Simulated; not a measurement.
CrBr2:

```
Br Cr
1.0
     3.74467   -1.83106    0.00000
     3.74467    1.83106    0.00000
    -0.72685    0.00000    6.46595
Br Cr
2 1
Direct
  0.35423 0.35423 0.76677
  0.64577 0.64577 0.23323
  0.00000 0.00000 0.00000
```

The cell is a database's computed one.

Base run:

| Item | Value |
| --- | --- |
| Program | unnamed code |
| Functional | PBEsol |
| Potentials or basis | all-electron LAPW, scalar-relativistic |
| Cutoff | 250 eV |
| Density cutoff | 999 eV |
| Basis error allowed | 0.002 eV/atom |
| k mesh | 8 × 8 × 4 |
| Occupations | fermi-dirac, width 0.05 eV |
| Spin | collinear spin, ferromagnetic start |
| Starting moments | [0.0, 0.0, 3.0] μB |

Its results: band gap on the k mesh 0.43 eV, indirect (least direct gap 0.64 eV); pressure -2.4 GPa; net moment 4.00 μB per cell; site moments Br -0.02; Cr +3.69 μB; largest force 0.396 eV/Å.

After a change of settings the same cell gave: band gap on the k mesh 0.58 eV, indirect (least direct gap 0.72 eV); pressure -2.4 GPa; net moment 4.00 μB per cell; site moments Br -0.02; Cr +3.69 μB; largest force 0.397 eV/Å. Which change was it?
A. functional from PBEsol to LDA
B. k mesh from 8 × 8 × 4 to 6 × 6 × 3
C. hubbard terms from none to Cr d U = 6 eV

B.

Caveats: this functional lacks dispersion, which binds the layers, so the pressure and a relaxed spacing across them are unreliable.

Not every run made on this cell is shown here.

Time and hardware: 11 timed runs behind this (inputs of 3 atoms) needed 23 s to 2.8 min of wall time each (median 48 s), on 4 threads of various AMD EPYC and Arm Neoverse processors. Of these: PBEsol single point, 32 s; LDA band structure, 39 s; PBEsol band structure (5 runs), 23 to 64 s each. This isn't a like-for-like benchmark. The hosts were shared, and the program was a development build.
